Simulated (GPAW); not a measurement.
The system is MoP.

```xyz
2
Lattice="3.2230 0.0000 0.0000 -1.6115 2.7912 0.0000 0.0000 0.0000 3.1910" Properties=species:S:1:pos:R:3 pbc="T T T"
Mo    0.0000    0.0000    0.0000
P     0.0000    1.8608    1.5955
```

```yaml
Program: GPAW 26.7.0
Task: relaxation of cell and atoms
Functional: PBEsol
Potentials_or_basis: PAW data sets generated in the run's folder for this functional
Cutoff: 600 eV
Basis: pw
k_mesh: 7 × 7 × 6
Occupations: fermi-dirac, width 0.05 eV
Spin: no spin polarisation
```

At the start: pressure -3.4 GPa; volume 14.35 Å³/atom.

Task: How do energy, volume and symmetry change on relaxing?

Result: Over 9 steps the energy falls by 2.4 meV/atom and the volume is 14.15 Å³/atom (-1.4 %); space group P-6m2 (No. 187, to 0.05 Å).

The path:
```tsv
step	energy change (eV)	largest force (eV/Å)	pressure (GPa)	volume (Å³)
1	0.0000	0.0000	-3.44	28.71
2	-0.0025	0.0000	-2.35	28.57
3	-0.0046	0.0000	-0.47	28.35
4	-0.0037	0.0000	1.63	28.12
5	-0.0039	0.0000	1.50	28.13
6	-0.0041	0.0000	1.24	28.16
7	-0.0044	0.0000	0.88	28.20
8	-0.0046	0.0000	0.45	28.25
9	-0.0047	0.0000	-0.01	28.31
```

Final structure:
```cif
data_structure
_symmetry_space_group_name_H-M 'P 1'
_symmetry_Int_Tables_number 1
_cell_length_a 3.2121
_cell_length_b 3.2121
_cell_length_c 3.1679
_cell_angle_alpha 90.000
_cell_angle_beta 90.000
_cell_angle_gamma 120.000
_cell_volume 28.31
loop_
_atom_site_label
_atom_site_type_symbol
_atom_site_fract_x
_atom_site_fract_y
_atom_site_fract_z
_atom_site_occupancy
Mo1 Mo 0.00000 0.00000 0.00000 1
P1 P 0.33333 0.66667 0.50000 1
```

Caveat: the real-space grid changes only in steps as the cell moves.

The PBEsol cell relaxation behind this (2 atoms in its input) needed 48 s (wall time) on one thread of Intel Xeon 6975P-C (Granite Rapids). The host was shared with other jobs, which can slow a run.
